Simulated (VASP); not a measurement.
MgSi: equation of state with PBE

MgSi:

```xyz
4
Lattice="5.3304 -1.4828 0.0000 5.3304 1.4828 0.0000 -1.6527 0.0000 4.4806" Properties=species:S:1:pos:R:3 pbc="T T T"
Si    3.4431    0.0000    0.7096
Si    5.5650    0.0000    3.7710
Mg    0.6088    0.0000    1.4071
Mg    8.3993    0.0000    3.0735
```

The cell comes from a database or a generator and needn't be the stable form of this composition.

| Item | Value |
| --- | --- |
| Program | VASP 6.6.1 |
| Task | equation of state |
| Functional | PBE |
| Potentials or basis | VASP PAW PBE potentials, release 64 (Si, Mg) |
| Cutoff | 520 eV |
| k mesh | 9 × 9 × 6 |
| Occupations | fermi-dirac, width 0.05 eV |
| Spin | no spin polarisation |

```
Equilibrium volume                        : 17.82 Å³/atom
Bulk modulus at fixed shape and positions : 64 GPa
Pressure derivative of the bulk modulus   : 4.3
```

Energy against volume, from the lowest point:
```csv
volume (Å³/atom),energy (meV/atom)
16.645,17.27
16.999,8.03
17.353,2.39
17.707,0.00
18.062,0.53
18.416,3.70
18.770,9.24
```

All runs of the series together: 24 min on 1 thread of Intel(R) Xeon(R) Platinum 8488C (Sapphire Rapids), with other jobs on the host.

Caveat: the cell was scaled at fixed shape and fractional positions, which overstates the stiffness of a crystal with free parameters, most of all of layers and chains.
